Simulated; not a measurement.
MgCd, space group Fm-3m, a convergence test of the k-point mesh

Computed with the program's Python interface.

Run as a notebook:

```python
import warnings

import dft as az
from ase import Atoms
import matplotlib.pyplot as plt

warnings.simplefilter("ignore", az.DeckWarning)
```

```python
atoms = Atoms(
    ["Mg", "Cd"],
    scaled_positions=[
        (0.5, 0.5, 0.5),
        (0.0, 0.0, 0.0),
    ],
    cell=[
        (0.0, 2.967908, 2.967908),
        (2.967908, 0.0, 2.967908),
        (2.967908, 2.967908, 0.0),
    ],
    pbc=True,
)
crystal = az.Crystal.from_ase(atoms)
```

```python
setup = (
    crystal.calculation()
    .functional("pbesol")
    .basis(16 * az.Ha)
    .occupations("Fermi-Dirac", width=0.1)
)
```

```python
rows = []
for value in [1.0, 0.6, 0.4, 0.3]:
    r = setup.kpoints(spacing=value).run(threads=1).report
    rows.append((value, r["free_energy_ev"] / len(r["lattice"]["sites"]), r["n_iterations"], r["n_kpoints"]))
```

```python
print("spacing (1/A)   F/atom (eV)    iterations      k-points")
for row in rows:
    print(f"{str(row[0]):>12s}  {row[1]:12.5f}  {row[2]:12d}  {row[3]:12d}")
```

    spacing (1/A)   F/atom (eV)    iterations      k-points
             1.0   -5048.41183             6             3
             0.6   -5047.89122             6             8
             0.4   -5047.87699             6            10
             0.3   -5047.87636             6            20

```python
# differences from the last row
for row in rows[:-1]:
    shift = 1000 * (row[1] - rows[-1][1])
    print(f"{row[0]}: {shift:+.2f} meV/atom" + ("  (within 5 meV)" if abs(shift) < 5 else ""))
plt.figure(figsize=(4.5, 3))
plt.plot([str(row[0]) for row in rows], [1000 * (row[1] - rows[-1][1]) for row in rows], "o-")
plt.xlabel("spacing (1/A)")
plt.ylabel("F - F(last) (meV/atom)")
plt.tight_layout()
plt.savefig("kconv.png", dpi=100)
```

    1.0: -535.47 meV/atom
    0.6: -14.86 meV/atom
    0.4: -0.63 meV/atom  (within 5 meV)

From a spacing of 0.4 (5×5×5) on it stays within 5 meV an atom of the value at a spacing of 0.3 (7×7×7); the first row (a spacing of 1.0 (2×2×2)) is off by 535.5 meV and the last but one by 0.63 meV. That rests on few rows after larger swings, so the series isn't shown to be converged. This holds for F at a smearing of 0.1 eV; a narrower one needs a denser mesh.

This cell is a computed structure, which may not be the phase found in nature. Shifts are counted from the finest mesh, which is itself no proven limit. Run time: 3.2 s on 1 thread of Arm Neoverse V2 (shared host), peak memory 0.39 GiB.
